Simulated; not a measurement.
# NbB2 under changes of volume

One of the cells (9.089 Å³/atom); the others are scaled copies at fixed shape and fractional positions:

```
CELL_PARAMETERS angstrom
3.08600 0.00000 0.00000
-1.54300 2.67255 0.00000
0.00000 0.00000 3.30600
ATOMIC_POSITIONS crystal
Nb 0.00000 0.00000 0.00000
B 0.66667 0.33333 0.50000
B 0.33333 0.66667 0.50000
```

```yaml
Program: an electronic-structure code
Functional: RPBE
Dispersion: D4
Potentials_or_basis: built-in PAW
Cutoff: "420 eV (not typed: the program's choice for these potentials)"
k_mesh: 10 × 10 × 8
Occupations: methfessel-paxton, width 0.1 eV
Spin: non-collinear spin, ferromagnetic start
Starting_moments: "[[0.289, 0.289, 0.289], [0.0, 0.0, 0.0], [0.0, 0.0, 0.0]] μB"
```

| volume (Å³/atom) | energy over the lowest point (meV/atom) | pressure (GPa) |
| --- | --- | --- |
| 8.543 | 15.76 | 14.1 |
| 8.725 | 3.96 | 6.8 |
| 8.907 | 0.00 | 0.3 |
| 9.089 | 3.14 | -5.7 |
| 9.271 | 12.70 | -11.1 |
| 9.452 | 28.05 | -15.9 |
| 9.634 | ? | ? |

**Question.** What does the run at 9.634 Å³/atom give?

**Answer.** Energy over the lowest point 48.64 meV/atom; pressure -20.3 GPa.

Worked out: A Birch-Murnaghan fit of order 3 (a polynomial in V^(-2/3)) to the other rows has its minimum at 8.91 Å³/atom with B0 = V·E''(V) = 305 GPa and B' = 3.7 at fixed shape and positions, which overstates the stiffness. It gives 48.77 meV/atom at 9.634 Å³/atom, against the run's 48.64, and -dE/dV = -20.4 GPa, against -20.3.

Energies are extrapolated to zero smearing.

Caveats: pairwise dispersion overbinds metals, which lowers pressure and volume; the PAW data sets come from PBE, with cores solved anew for the run's functional, which leaves a small shift of forces and pressure; the starting moments weren't kept.

Timing: 7 timed runs behind this (RPBE+D4 single point; inputs of 3 atoms) took 6.6 to 9.3 s of wall time each (median 6.8 s), on 2 threads of Arm Neoverse V1. Launch command: `dft run input.yaml --threads 2 --pin off --max-ram 5120MiB --backend cpu --events-out ev --progress --plain --runs-dir out`. The hosts were shared, so the times are rough. The program was a development build.
